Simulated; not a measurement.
# TaS2 under changes of volume

One of the cells (20.191 Å³/atom); the others are scaled copies at fixed shape and fractional positions:

```
CELL_PARAMETERS angstrom
3.33852 0.00000 0.00000
-1.66926 2.89124 0.00000
0.00000 0.00000 12.55107
ATOMIC_POSITIONS crystal
Ta 0.00000 0.00000 0.75000
Ta 0.00000 0.00000 0.25000
S 0.33333 0.66667 0.37347
S 0.66667 0.33333 0.87347
S 0.66667 0.33333 0.62653
S 0.33333 0.66667 0.12653
```

The cell is a database's computed one.

| Quantity | Value |
| --- | --- |
| Program | unnamed code |
| Functional | PBE |
| Potentials or basis | NC with PseudoDojo standard (PBE files) |
| Cutoff | 1000 eV (not typed: the program's choice for these potentials) |
| k mesh | 9 × 9 × 3 |
| Occupations | fermi-dirac, width 0.05 eV |
| Spin | no spin polarisation |

```tsv
volume (Å³/atom)	energy over the lowest point (meV/atom)	pressure (GPa)	largest force (eV/Å)
18.980	43.54	10.5	1.222
19.384	?	?	?
19.788	7.40	4.2	0.514
20.191	0.47	1.5	0.198
20.595	0.00	-1.0	0.096
20.999	5.36	-3.2	0.368
21.403	15.99	-5.2	0.621
```

What does the run at 19.384 Å³/atom give?

Energy over the lowest point 21.50 meV/atom; pressure 7.1 GPa; largest force 0.855 eV/Å.

Worked out: A Birch-Murnaghan fit of order 3 (a polynomial in V^(-2/3)) to the other rows has its minimum at 20.42 Å³/atom with B0 = V·E''(V) = 122 GPa and B' = 4.2 at fixed shape and positions, which overstates the stiffness. It gives 21.49 meV/atom at 19.384 Å³/atom, against the run's 21.50, and -dE/dV = 7.1 GPa, against 7.1.

Energies are extrapolated to zero smearing.

Caveats: this functional lacks dispersion, which binds the layers, so the pressure and a relaxed spacing across them are unreliable; forces of over 1 eV/Å show positions far from the minimum, so gaps and moduli don't describe the material at rest (some runs).

Cost: 7 timed runs behind this (PBE single point; inputs of 6 atoms) needed 13 to 21 s of wall time each (median 16 s), on 2 threads of Arm Neoverse V1. Launch command: `dft run input.yaml --threads 2 --pin off --max-ram 5120MiB --backend cpu --events-out ev --progress --plain --runs-dir out`. The hosts were shared, so the times are rough. The program was a development build.
